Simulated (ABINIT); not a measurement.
HgS:

```xyz
2
Lattice="0.0000 2.9259 2.9259 2.9259 0.0000 2.9259 2.9259 2.9259 0.0000" Properties=species:S:1:pos:R:3 pbc="T T T"
Hg    0.0000    0.0000    0.0000
S     4.3888    4.3888    4.3888
```

Measurements of this composition are mostly on another form, of space group No. 152.

Base run:

| Property | Result |
| --- | --- |
| Program | ABINIT 10.8.3 (patched build) |
| Functional | revPBE |
| Potentials or basis | PseudoDojo NC SR PBE v0.4.1 standard |
| Cutoff | 898 eV |
| k mesh | 8 × 8 × 8 |
| Occupations | fermi-dirac, width 0.05 eV |
| Spin | no spin polarisation |

Its results: band gap on the k mesh none (metal or under the smearing width); pressure 5.7 GPa.

Task: The run is repeated on the same cell with these changes: functional from revPBE to PBEsol; potentials or basis from PseudoDojo NC SR PBE v0.4.1 standard to PseudoDojo NC SR PBEsol v0.4.1 standard. What comes out?

Result: Band gap on the k mesh none (metal or under the smearing width); pressure 0.7 GPa.

Caveats: spin-orbit coupling is left out, which moves the levels of the heavy elements; the potentials were made for another functional, which shifts forces and pressure (some runs).

Wall times with 2 atoms in the input: revPBE band structure, 4.6 min; PBEsol band structure, 4.6 min. They ran on one thread of Arm Neoverse V1. Launch command: `abinit run.abi > log 2>&1`. This isn't a like-for-like benchmark. The hosts were shared, so the times are rough.
